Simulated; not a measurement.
# MnRh: properties at the relaxed cell

One table from this session's results is given with a row withheld; the runs are named, their logs left out.

Program: an electronic-structure code. Level of theory: DFT PBEsol, scalar-relativistic, plane waves, PAW. These are calculated values, not measurements.

2 further runs of the same task are left out: 2 set aside as unsound or not needed.

**The starting structure**

Symmetry: Pm-3m, No. 221, cubic system. The conventional cell has a = 2.988 Å, b = 2.988 Å, c = 2.988 Å, α = 90.00°, β = 90.00°, γ = 90.00°. Mn (site symmetry m-3m) is surrounded by 8 Rh at 2.59 Å. Around Rh (site symmetry m-3m) lie 8 Mn at 2.59 Å.

As a file:

```
CELL_PARAMETERS angstrom
2.98765 0.00000 0.00000
0.00000 2.98765 0.00000
0.00000 0.00000 2.98765
ATOMIC_POSITIONS crystal
Mn 0.00000 0.00000 0.00000
Rh 0.50000 0.50000 0.50000
```

This cell was relaxed beforehand with the same method: volume 13.33 Å³/atom, gap on the mesh none (metal), site moments up to 3.4 μB.

Set-up of the first run:

File input.yaml:

```yaml
crystal:
  lattice:
    - [2.9876452042, 0.0, 0.0]
    - [0.0, 2.9876452042, 0.0]
    - [0.0, 0.0, 2.9876452042]
  atoms:
    - { symbol: Mn, position: [0.0, 0.0, 0.0], spin: 3.69 }
    - { symbol: Rh, position: [0.5, 0.5, 0.5], spin: 0.63 }
basis:
  ecutwfc: 420
kpoints:
  mp_grid: { grid: [14, 14, 14] }
  band_path:
    path:
      - [[0.0, 0.0, 0.0], [0.0, 0.5, 0.0], [0.5, 0.5, 0.0], [0.0, 0.0, 0.0], [0.5, 0.5, 0.5], [0.0, 0.5, 0.0]]
      - [[0.5, 0.5, 0.5], [0.5, 0.5, 0.0]]
    npoints: 14
hamiltonian:
  xc: pbesol
scf:
  occupations: { method: gaussian, width: 0.1 }
  n_extra_bands: 6
output:
  forces: true
  stress: true
  eigenvalues: true
  populations: true
  dos: { projected: true, de: 0.02, nscf_kmesh: { grid: [21, 21, 21] } }
  bader: true
magnetization:
  spin_polarized: true
checkpoint:
  read: start.run
  write: ck
  compress: false
  write_wavefunctions: false
  write_every: 100000
```

Started as:

```bash
$ dft run input.yaml --threads 1 --pin off --max-ram 2560MiB --backend cpu --events-out ev --progress --plain --runs-dir out
```

Among the steps run: Static run: bands, density of states and charges; Point at V/V0 = 0.97; The cell scaled to 1.03 of its volume; The cell scaled to 0.94 of its volume; The cell scaled to 1.06 of its volume.

One of the session's tables, all rows but one given; the rest of the session is left out.

It belongs to the step «Equation of state». 

```
volume (Å³/atom)  energy above the lowest point (meV/atom)  pressure (GPa)  largest moment (μB)
          12.534                                      34.6           14.88                 3.23
          12.934                                       8.0            6.71                 3.29
          13.334                                       0.0           -0.02                 3.35
          13.734                                         ?               ?                    ?
          14.134                                      27.7          -10.55                 3.46
```

**Question.** Estimate the row for volume (Å³/atom) = 13.734.

Worked estimate for «energy above the lowest point (meV/atom)». A straight line through the neighbours (13.334, 0.0) and (14.134, 27.7) gives 0.0 + (27.7 − 0.0) × (13.734 − 13.334) / (14.134 − 13.334) = 13.8; a parabola fitted to 3 rows on both sides gives 6.6.

**Answer.** energy above the lowest point (meV/atom): 7.3; pressure (GPa): -5.69; largest moment (μB): 3.41. In «energy above the lowest point (meV/atom)» the line misses by +6.5 and the parabola by -0.7.

Limits of these values: Warnings in the runs' records: stability check not made, moment headroom below auto.

Time and hardware: 6 of the runs behind this (inputs of 2 atoms) took 11 to 27 s of wall time each (median 13 s), on one thread of Arm Neoverse V2. For example: PBEsol single point (4 runs), 11 to 13 s each; PBEsol cell relaxation, 27 s. The times give a sense of scale, and aren't a controlled comparison. The hosts were shared with other jobs. The program was a development build.
